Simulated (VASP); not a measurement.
# MgZnO2 (R-3m) in VASP: notebook, part 2 of 2

VASP 6.6.1.

**4. Single point, PBEsol (strained and moved within the space group)**

Input file INCAR:

```
SYSTEM = MgZnO2
ALGO = Fast
EDIFF = 1E-6
ENCUT = 520
GGA = PS
ISIF = 2
ISMEAR = 0
LASPH = .True.
LCHARG = .False.
LREAL = .False.
LWAVE = .False.
NBANDS = 21
NELM = 100
PREC = Accurate
SIGMA = 0.02
```

Input file KPOINTS:

```
k-points
0
Gamma
  12 12 12
  0 0 0
```

Input file POSCAR:

```
MgZnO2
1.0
    1.5421454278      0.8903580778      5.4577372316
   -1.5421454278      0.8903580778      5.4577372316
    0.0000000000     -1.7807161558      5.4577372316
Mg Zn O
1 1 2
Direct
    0.0000000000      0.0000000000      0.0000000000
    0.5000000000      0.5000000000      0.5000000000
    0.2500539641      0.2500539641      0.2500539641
    0.7499460359      0.7499460359      0.7499460359
```

Potentials or basis: VASP PAW PBE potentials, release 64 (Mg, Zn, O).

Launch:

```bash
$ cat potpaw_PBE.64/Mg/POTCAR potpaw_PBE.64/Zn/POTCAR potpaw_PBE.64/O/POTCAR > POTCAR
$ mpirun -np 1 vasp_std > vasp.out
```

OUTCAR:

```text
SYSTEM = MgZnO2
   EDIFF = 1E-6
   ENCUT = 520
   GGA = PS
   ISIF = 2
   ISMEAR = 0
   LASPH = .True.
   LREAL = .False.
   NELM = 100
   PREC = Accurate

 ion  position               nearest neighbor table
   1  0.000  0.000  0.000-   4 2.24   4 2.24   3 2.24   3 2.24   4 2.24   3 2.24   2 3.26   2 3.26
                             2 3.26   2 3.26   2 3.26   2 3.26
   2  0.500  0.500  0.500-   3 2.24   3 2.24   4 2.24   4 2.24   3 2.24   4 2.24   1 3.26   1 3.26
                             1 3.26   1 3.26   1 3.26   1 3.26
   3  0.250  0.250  0.250-   1 2.24   1 2.24   1 2.24   2 2.24   2 2.24   2 2.24
   4  0.750  0.750  0.750-   1 2.24   1 2.24   1 2.24   2 2.24   2 2.24   2 2.24

  LATTYP: Found a trigonal (rhomboedric) cell.
 ALAT       =     5.7408924146
 COS(alpha) =     0.8556815551

  Lattice vectors:

 A1 = (   1.5421454278,   0.8903580778,   5.4577372316)
 A2 = (  -1.5421454278,   0.8903580778,   5.4577372316)
 A3 = (   0.0000000000,  -1.7807161558,   5.4577372316)

Analysis of symmetry for initial positions (statically):
=====================================================================
 Subroutine PRICEL returns:
 Original cell was already a primitive cell.

 Routine SETGRP: Setting up the symmetry group for a
 trigonal (rhombohedral) supercell.

 Subroutine GETGRP returns: Found 12 space group operations
 (whereof 12 operations were pure point group operations)
 out of a pool of 12 trial point group operations.

The static configuration has the point symmetry D_3d.

Analysis of symmetry for dynamics (positions and initial velocities):
=====================================================================
 Subroutine PRICEL returns:
 Original cell was already a primitive cell.

 Routine SETGRP: Setting up the symmetry group for a
 trigonal (rhombohedral) supercell.

 Subroutine GETGRP returns: Found 12 space group operations
 (whereof 12 operations were pure point group operations)
[... 121 lines left out ...]
   ISMEAR =     0;   SIGMA  =   0.02  broadening in eV -4-tet -1-fermi 0-gaus
   EFERMI_NEDOS =   21; number of points for ismear=-14 and -15
   IALGO  =     68    algorithm
   IMIX   =      4    mixing-type and parameters
     AMIX     =   0.40;   BMIX     =  1.00
     AMIX_MAG =   1.60;   BMIX_MAG =  1.00
  volume/ion in A,a.u.               =      11.24        75.86
  Fermi-wavevector in a.u.,A,eV,Ry     =   1.363896  2.577390 25.309731  1.860213
  Thomas-Fermi vector in A             =   2.490259
   LORBIT       =      0    0 simple, 1 ext, 2 COOP (PROOUT), +10 PAW based schemes
   GGA     = PS    functional components
   LHFCALC =     F    Hartree Fock is set to
   AEXX    =    0.0000 exact exchange contribution
   IVDW    =     0    specifies the selected vdW correction
   LEPSILON=     F    determine dielectric tensor
   LRPA    =     F    only Hartree local field effects (RPA)
 non-spin polarized calculation
 RMM-DIIS sequential band-by-band and
 Gauss-broadening in eV      SIGMA  =   0.02
  energy-cutoff  :      520.00
  volume of cell :       44.96
 maximum number of plane-waves:      1225
 NGX is ok and might be reduce to    48
   NGX = 21   NGY = 21   NGZ = 21

 number of electron      25.9999993 magnetization

 Free energy of the ion-electron system (eV)
  ---------------------------------------------------
  ext. energy  EPLUGINS =         0.00000000
  ---------------------------------------------------
  free energy    TOTEN  =       -21.37543574 eV

  energy without entropy =      -21.37543574  energy(sigma->0) =      -21.37543574

 E-fermi :   1.8267     XC(G=0): -11.1160

 val. band max:        1.7370686488   @ k =   0.5000   0.5000   0.5000
 cond. band min:       3.0479181870   @ k =   0.0000   0.0000   0.0000
 fundamental gap:      1.3108495381
 Fermi energy:         1.8267013384

 k-point     1 :       0.0000    0.0000    0.0000
  band No.  band energies     occupation
      1     -15.3080      2.00000
      2     -14.4757      2.00000
      3      -4.1039      2.00000
      4      -3.0077      2.00000
      5      -3.0077      2.00000
      6      -2.5745      2.00000
[... 565 lines left out ...]
     20      14.7398      0.00000
     21      15.0910      0.00000

 [... further k-points ...]
[... 5 lines left out ...]
  --------------------------------------------------------------------------------------
  -------------------------------------------------------------------------------------
  Total       -3.7410956     -3.7410956     -9.0219451      0.0000000      0.0000000      0.0000000
  in kB     -133.3077766   -133.3077766   -321.4821447      0.0000000      0.0000000      0.0000000
  external PRESSURE =    -196.0325660 kB  Pullay stress =       0.0000000 kB

 VOLUME and BASIS-vectors are now :
 -----------------------------------------------------------------------------
  energy-cutoff  :      520.00
  volume of cell :       44.96
      direct lattice vectors                 reciprocal lattice vectors
     1.542145428  0.890358078  5.457737232     0.324223637  0.187190604  0.061075372
    -1.542145428  0.890358078  5.457737232    -0.324223637  0.187190604  0.061075372
     0.000000000 -1.780716156  5.457737232     0.000000000 -0.374381209  0.061075372

 POSITION                                       TOTAL-FORCE (eV/Angst)
 -----------------------------------------------------------------------------------
      0.00000      0.00000      0.00000         0.000000     -0.000000      0.000000
      0.00000     -0.00000      8.18661        -0.000000     -0.000000      0.000000
      0.00000     -0.00000      4.09419         0.000000     -0.000000      0.356201
      0.00000     -0.00000     12.27903         0.000000      0.000000     -0.356201
 -----------------------------------------------------------------------------------
    total drift:                                0.000000      0.000000     -0.000000

  FREE ENERGIE OF THE ION-ELECTRON SYSTEM (eV)
  ---------------------------------------------------
  free  energy   TOTEN  =       -21.3754357413 eV

  energy  without entropy=      -21.3754357413  energy(sigma->0) =      -21.37543574
```

OSZICAR:

```text
N       E                     dE             d eps       ncg     rms          rms(c)
DAV:   1     0.184379547977E+03    0.18438E+03   -0.13190E+04  8106   0.150E+03
DAV:   2    -0.594028039036E+01   -0.19032E+03   -0.17677E+03  8424   0.338E+02
DAV:   3    -0.240082094473E+02   -0.18068E+02   -0.17887E+02  9499   0.104E+02
DAV:   4    -0.242774786805E+02   -0.26927E+00   -0.26906E+00  8606   0.130E+01
DAV:   5    -0.242791269489E+02   -0.16483E-02   -0.16482E-02  9258   0.109E+00    0.101E+01
RMM:   6    -0.215315647198E+02    0.27476E+01   -0.71066E+00  8723   0.167E+01    0.679E+00
RMM:   7    -0.214278383758E+02    0.10373E+00   -0.58590E-01  9502   0.781E+00    0.289E+00
RMM:   8    -0.213820305799E+02    0.45808E-01   -0.77597E-02  9687   0.221E+00    0.141E+00
RMM:   9    -0.213767094083E+02    0.53212E-02   -0.29765E-02  9853   0.200E+00    0.237E-01
RMM:  10    -0.213754619785E+02    0.12474E-02   -0.55129E-03  9810   0.546E-01    0.128E-01
RMM:  11    -0.213754407762E+02    0.21202E-04   -0.10947E-03  9682   0.321E-01    0.454E-02
RMM:  12    -0.213754345586E+02    0.62176E-05   -0.27946E-04 10459   0.152E-01    0.132E-02
RMM:  13    -0.213754362795E+02   -0.17209E-05   -0.59430E-05 10013   0.629E-02    0.767E-03
RMM:  14    -0.213754357413E+02    0.53823E-06   -0.89214E-06  9070   0.218E-02
   1 F= -.21375436E+02 E0= -.21375436E+02  d E =-.255980E-13
```

stdout:

```text
POSCAR found type information on POSCAR MgZnO
 POSCAR found :  3 types and       4 ions
 scaLAPACK will be used
 -----------------------------------------------------------------------------
|                                                                             |
|                                                                             |
|     You enforced a specific xc type in the INCAR file but a different       |
|     I HOPE YOU KNOW WHAT YOU ARE DOING!                                     |
|                                                                             |
 -----------------------------------------------------------------------------

 LDA part: xc-table for (Slater+PW92), standard interpolation
 POSCAR, INCAR and KPOINTS ok, starting setup
 FFT: planning ... GRIDC
 FFT: planning ... GRID_SOFT
 FFT: planning ... GRID
 WAVECAR not read
 entering main loop
WARNING in EDDRMM: call to ZHEGV failed, returncode =   8  4     19
```

Wall time 7.4 min (1 thread of Intel Xeon Platinum 8488C (Sapphire Rapids), shared host); peak memory 0.46 GiB.

What came out:

```
Free energy            : -21.3754 eV
Pressure               : -19.6 GPa
Largest force          : 0.356 eV/Å
Band gap on the k mesh : 1.31 eV, indirect (least direct gap 1.49 eV)
```

Forces on the atoms (eV/Å):
```
Mg   0.000  0.000  0.000
Zn   0.000  0.000  0.000
O    0.000  0.000  0.356
O    0.000  0.000 -0.356
```

Caveat: so large a pressure means that the cell lies far from this level's equilibrium, or that cutoff or potentials fall short; the potentials were made for another functional, which shifts forces and pressure. A k mesh can miss the band edges.

**5. Summary**

```tsv
cell	further INCAR settings	gap on the mesh (eV)	pressure (GPa)	largest force (eV/Å)
strained and moved within a subgroup	ALGO = Fast; EDIFF = 1e-07; NBANDS = 21	2.02	-9.3	1.39
strained and moved within the space group	ALGO = Fast; EDIFF = 1e-07; NBANDS = 21	2.69	4.2	0.86
strained and moved within the space group	ALGO = Fast; EDIFF = 1e-06; NBANDS = 21	1.31	-19.6	0.36
```

Alike in all rows: task single point; level PBEsol; potentials or basis VASP PAW PBE potentials, release 64 (Mg, Zn, O); no spin polarisation; k mesh 12 × 12 × 12; cutoff (eV) 520; smearing gaussian 0.02 eV.

Caveats: the PAW data sets were made with another functional, which shifts forces and pressure a little (some runs); so large a pressure means that the cell lies far from this level's equilibrium, or that cutoff or potentials fall short (some runs); the potentials were made for another functional, which shifts forces and pressure (some runs).

Total energies depend on the potentials used, so only differences within one code and one set of settings carry meaning.
